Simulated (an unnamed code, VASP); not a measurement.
# Mo32N (interstitial N in bcc Mo, hop from an octahedral to the next octahedral site): VASP beside the unnamed code, part 2 of 2

Aim: how closely do two programs agree when they are given the same cell, functional and k mesh? Of the first pair: The structure shown is the start of the unnamed-code relaxation below; VASP solves that cell, so the two are compared at the walk's first step.

VASP 6.6.1 and the unnamed code.

So far: Set-up; the unnamed code: relaxation, PBE; VASP: single point, PBE, start cell, pair 1.

### 4. Comparison

Known differences besides the potentials themselves: the cutoff is 420 eV in the unnamed code and 520 eV in VASP (PREC = Accurate, projectors in real space). Total energies have different zeros and are not compared.

Forces on 7 of the 33 atoms, those with the largest forces and the largest differences (eV/Å; atoms numbered as in POSCAR):

```
atom        unnamed x, y, z           VASP x, y, z
 Mo4  -18.551, 0.000, 0.000  -18.666, 0.000, 0.000
 Mo5   0.162, -0.312, 0.312   0.162, -0.311, 0.311
 Mo7   0.000, 1.420, -1.420   0.000, 1.439, -1.439
Mo11   0.000, -1.420, 1.420   0.000, -1.439, 1.439
Mo13  0.000, -1.420, -1.420  0.000, -1.439, -1.439
Mo14   18.551, 0.000, 0.000   18.666, 0.000, 0.000
Mo29    0.000, 1.420, 1.420    0.000, 1.439, 1.439
```

The forces differ by 17 meV/Å r.m.s., which is 0.6 % of the r.m.s. force of 2.689 eV/Å (both taken over all components).

### 5. The unnamed code: relaxation, PBE

This run makes the geometry at which the two programs are then compared.

The structure compared here is the end of the unnamed-code relaxation.

This is the run of step 2 again, met here at its other cell.

### 6. VASP: single point, PBE, relaxed atoms in a fixed cell, pair 2

The same cell, functional, mesh and smearing now go to VASP, with its own data sets.

The input, INCAR:

```
SYSTEM = Mo32N
PREC = Accurate
ENCUT = 520
EDIFF = 1E-06
NELM = 120
ISMEAR = 1
SIGMA = 0.1
LREAL = Auto
ALGO = Normal
GGA = PE
NBANDS = 264
LASPH = .TRUE.
LORBIT = 11
LWAVE = .FALSE.
LCHARG = .FALSE.
ISIF = 2
GGA_COMPAT = .FALSE.
KPAR = 4
```

The input, POSCAR:

```
Mo32N
1.0
    0.0000000000      6.3223114200      6.3223114200
    6.3223114200      0.0000000000      6.3223114200
    6.3223114200      6.3223114200      0.0000000000
Mo N
32 1
Direct
    0.0033433287      0.0000000000      0.0000000000
    0.1264315857      0.1235684143      0.1235684143
    0.2496997696      0.2466773667      0.2466773667
    0.4032792605      0.3467207395      0.3467207395
    0.9966773667      0.0069454971      0.4996997696
    0.1258823366      0.1241063676      0.6241176634
    0.2500000000      0.2559390698      0.7440609302
    0.3741176634      0.3758823366      0.8758936324
    0.9966773667      0.4996997696      0.0069454971
    0.1258823366      0.6241176634      0.1241063676
    0.2500000000      0.7440609302      0.2559390698
    0.3741176634      0.8758936324      0.3758823366
    0.0059390698      0.5000000000      0.5000000000
    0.0967207395      0.6532792605      0.6532792605
    0.2503002304      0.7533226333      0.7533226333
    0.3735684143      0.8764315857      0.8764315857
    0.4966566713      0.0000000000      0.0000000000
    0.6316048139      0.1183951861      0.1183951861
    0.7569454971      0.2466773667      0.2466773667
    0.8735684143      0.3764315857      0.3764315857
    0.5033226333      0.9930545029      0.5003002304
    0.6258936324      0.1241063676      0.6241176634
    0.7500000000      0.2533433287      0.7466566713
    0.8741063676      0.3758823366      0.8758936324
    0.5033226333      0.5003002304      0.9930545029
    0.6258936324      0.6241176634      0.1241063676
    0.7500000000      0.7466566713      0.2533433287
    0.8741063676      0.8758936324      0.3758823366
    0.4940609302      0.5000000000      0.5000000000
    0.6264315857      0.6235684143      0.6235684143
    0.7430545029      0.7533226333      0.7533226333
    0.8683951861      0.8816048139      0.8816048139
    0.2500000000      0.5000000000      0.5000000000
```

The input, KPOINTS:

```
Automatic mesh
0
Gamma
4 4 4
0 0 0
```

PAW data sets: Mo_sv and N (PBE family, release 64).

Run with:

```
> mpirun -np 4 vasp_std
```

Numbers of over 12 decimals in the logs are rounded to 6 here.

The program printed:

```text
[... set-up lines as in an earlier step ...]
 entering main loop
       N       E                     dE             d eps       ncg     rms          rms(c)
DAV:   1     0.617674058983E+04    0.61767E+04   -0.28037E+05  6904   0.182E+03
DAV:   2    -0.559177298344E+02   -0.62327E+04   -0.60898E+04  7184   0.586E+02
DAV:   3    -0.368380708459E+03   -0.31246E+03   -0.30052E+03  9248   0.116E+02
DAV:   4    -0.380507641456E+03   -0.12127E+02   -0.11831E+02  8328   0.164E+01
[...]
DAV:  16    -0.357535987073E+03    0.38311E-04   -0.18545E-04  9032   0.313E-02    0.169E-02
DAV:  17    -0.357535984189E+03    0.28846E-05   -0.35578E-05  7288   0.145E-02    0.104E-02
DAV:  18    -0.357535984450E+03   -0.26100E-06   -0.16663E-06  5112   0.387E-03
   1 F= -.35753598E+03 E0= -.35753754E+03  d E =0.465917E-02
```

OUTCAR, selected parts (step 6):

```text
  Total       28.0373288      7.5499792      7.5499792     -0.0000000     -0.0000000      0.0000000
  in kB       88.8770374     23.9330853     23.9330853     -0.0000000     -0.0000000      0.0000000
  external PRESSURE =      45.5810693 kB  Pullay stress =       0.0000000 kB

 POSITION                                       TOTAL-FORCE (eV/Angst)
 -----------------------------------------------------------------------------------
      0.00000      0.02114      0.02114        -0.000000      0.003949      0.003949
      1.56248      1.58058      1.58058        -0.001638      0.000000     -0.000000
      3.11914      3.13825      3.13825        -0.002817     -0.004471     -0.004471
      4.38415      4.74173      4.74173        -0.004284     -0.000000     -0.000000
      3.20317      9.46056      6.34522         0.002817     -0.004471      0.004471
      4.73051      4.74173      1.58051         0.001269     -0.000000      0.002806
      6.32231      6.28476      3.19870        -0.000000      0.010614     -0.010614
      7.91412      7.90296      4.74173        -0.001269     -0.002806     -0.000000
      3.20317      6.34522      9.46056         0.002817      0.004471     -0.004471
      4.73051      1.58051      4.74173         0.001269      0.002806     -0.000000
      6.32231      3.19870      6.28476        -0.000000     -0.010614      0.010614
      7.91412      4.74173      7.90296        -0.001269     -0.000000     -0.002806
      6.32231      3.19870      3.19870        -0.000000     -0.010614     -0.010614
      8.26047      4.74173      4.74173         0.004284     -0.000000     -0.000000
[...]
-----------------------------------------------------------------------------------
    total drift:                                0.000000      0.000000      0.000000

  FREE ENERGIE OF THE ION-ELECTRON SYSTEM (eV)
  ---------------------------------------------------
  free  energy   TOTEN  =      -357.5359844496 eV

  energy  without entropy=     -357.5406436186  energy(sigma->0) =     -357.53753751

[... 2 further parts left out ...]
[key lines of the parts left out:]
E-fermi :  12.6003
```

The run ends at a pressure of 4.56 GPa, with forces up to 0.015 eV/Å.

### 7. Differences

The largest component of a force difference here is 8 meV/Å.

### 8. Summary of results

```
r.m.s. force difference (single point, PBE, start cell, pair 1)                    : 0.64 % of the r.m.s. force
r.m.s. force difference (single point, PBE, relaxed atoms in a fixed cell, pair 2) : 3.2 meV/Å
```

What this shows: The r.m.s. force difference is 3.2 meV/Å (single point, PBE, relaxed atoms in a fixed cell, pair 2), within the 12 meV/Å picked in this series as the mark of a large difference. How closely two codes agree says nothing of how well the functional describes the real material.

[Lines on the potential files, build, host, timing and source positions are cut from VASP's logs without a mark.]

[Logs are printed without paths, hosts, clocks, repeated set-up lines and the standing remarks that a program may print on its own settings, such as how far it seeks lower states.]

[Hosts, paths, dates, database ids (printed as entryN), source tags and the programs' standing remarks are cut or masked in the printed files.]

[VASP runs that did not converge can be left out without a line of their own.]
